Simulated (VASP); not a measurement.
Wanted: the native input for a VASP 6.6.1 run.

```yaml
Task: G0W0 quasiparticle levels
Functional: PBE
Potentials_or_basis: VASP PAW PBE potentials, release 64 (Br_GW, Li_GW)
Cutoff: 450 eV
k_mesh: 4 × 4 × 4
Occupations: gaussian, width 0.01 eV
Spin: no spin polarisation
Cutoff_of_the_response_function: 200
Frequency_points: 48
Empty_bands: 396
GW_scheme: G0W0
GW_iterations: 1
Further_INCAR_settings: ALGO = EVGW0; EDIFF = 1e-08; NBANDS = 400
```

The system is LiBr.

```
Br Li
1.0
     0.00000    2.75065    2.75065
     2.75065    0.00000    2.75065
     2.75065    2.75065    0.00000
Br Li
1 1
Cartesian
  2.7506 2.7506 2.7506
  0.0000 0.0000 0.0000
```

The input as run:

POSCAR

```
LiBr
1.0
    0.0000000000      2.7506500000      2.7506500000
    2.7506500000      0.0000000000      2.7506500000
    2.7506500000      2.7506500000      0.0000000000
Br Li
1 1
Direct
    0.5000000000      0.5000000000      0.5000000000
    0.0000000000      0.0000000000      0.0000000000
```

INCAR.step1

```
  PREC = Accurate
  ENCUT = 450
  EDIFF = 1E-8
  ISMEAR = 0
  SIGMA = 0.01
  LREAL = F
  LASPH = T
  NELM = 60
  ALGO = Fast
  LWAVE = T
  LCHARG = F
  GGA = PE
```

INCAR.step2

```
  PREC = Accurate
  ENCUT = 450
  EDIFF = 1E-8
  ISMEAR = 0
  SIGMA = 0.01
  LREAL = F
  LASPH = T
  NELM = 1
  ALGO = Exact
  LWAVE = T
  LCHARG = F
  GGA = PE
  NBANDS = 400
  LOPTICS = T
  ISTART = 1
```

INCAR.step3

```
  PREC = Accurate
  ENCUT = 450
  EDIFF = 1E-8
  ISMEAR = 0
  SIGMA = 0.01
  LREAL = F
  LASPH = T
  ALGO = EVGW0
  LWAVE = F
  LCHARG = F
  GGA = PE
  NELMGW = 1
  NBANDS = 400
  ENCUTGW = 200
  NOMEGA = 48
  PRECFOCK = Fast
  ISTART = 1
  NBANDSGW = 12
```

KPOINTS

```
regular mesh
0
Gamma
  4 4 4
```

Potentials or basis: VASP PAW PBE potentials, release 64 (Br_GW, Li_GW).

Command:

```bash
$ cat potpaw_PBE.64/Br_GW/POTCAR potpaw_PBE.64/Li_GW/POTCAR > POTCAR
$ cp INCAR.step1 INCAR
$ mpirun -np 1 vasp_std > vasp.out
$ cp INCAR.step2 INCAR
$ mpirun -np 1 vasp_std > vasp.out
$ cp INCAR.step3 INCAR
$ mpirun -np 1 vasp_std > vasp.out
```

It gave:

```
Band gap on the k mesh, mean-field level : 4.91 eV, direct
Quasiparticle gap                        : 7.27 eV
Least direct quasiparticle gap           : 7.27 eV
```

Caveat: the k mesh is coarse (spacing up to 0.49 Å⁻¹), so the values aren't converged; bands, screening cutoff and mesh are small and nothing is extrapolated, so the quasiparticle values aren't converged.

Run time: 6.8 min on 1 thread of AMD EPYC 7R13 Processor (Zen 3), on a shared host, peak memory 0.63 GiB.
